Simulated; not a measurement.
## Field gradients along an isostructural series (P-3m1)

Computed with an electronic-structure code: DFT, PBE, plane waves and PAW, scalar-relativistic, 420 eV cutoff. The cells come from the COD and the Materials Project (computed, not necessarily observed phases), with the atoms as given or relaxed (PBE, cell held). Calculated pressures reach 4 GPa in size and forces 0.2 eV/Å in them. Spin–orbit coupling is left out, which moves gradients at and beside heavy atoms (Ba, Ta) by some per cent and at some sites by far more. All compounds take space group P-3m1 with the same Wyckoff sites and nearly the same cell shape, and differ in the element M (Mg, Zn, Ca). Sites are named by their Wyckoff letter. V_zz in 10²¹ V/m².

```json
{"M": "Mg", "compound": "Ba3MgTa2O9", "source": "COD, relaxed", "cell edges (Å)": "5.774, 7.094", "first shell of Ta on d": "6 O at 1.93–2.09 Å", "Ta on d: V_zz (η)": "?", "O on i: V_zz (η)": "?", "Ba on a: V_zz (η)": "?"}
{"M": "Zn", "compound": "Ba3Ta2ZnO9", "source": "MP", "cell edges (Å)": "5.852, 7.185", "first shell of Ta on d": "6 O at 1.94–2.11 Å", "Ta on d: V_zz (η)": "3.39 (0.00)", "O on i: V_zz (η)": "2.09 (0.02)", "Ba on a: V_zz (η)": "-1.20 (0.00)"}
{"M": "Ca", "compound": "Ba3CaTa2O9", "source": "MP", "cell edges (Å)": "5.973, 7.368", "first shell of Ta on d": "6 O at 1.94–2.12 Å", "Ta on d: V_zz (η)": "4.85 (0.00)", "O on i: V_zz (η)": "-1.13 (0.07)", "Ba on a: V_zz (η)": "0.24 (0.00)"}
```

**Question.** Estimate the values withheld for Ba3MgTa2O9.

**Answer.** Ta on d: 3.21 (0.00); O on i: 0.43 (0.65); Ba on a: -1.07 (0.00).

Timing: 3 timed runs behind this (inputs of 15 atoms) took 16 to 74 s of wall time each, on one thread of various Arm Neoverse and Intel Xeon processors. Launch command: `dft run input.yaml --threads 1 --pin off --max-ram 2560MiB --backend cpu --events-out ev --progress --plain --runs-dir out`. The hosts were shared, and the program was a development build.
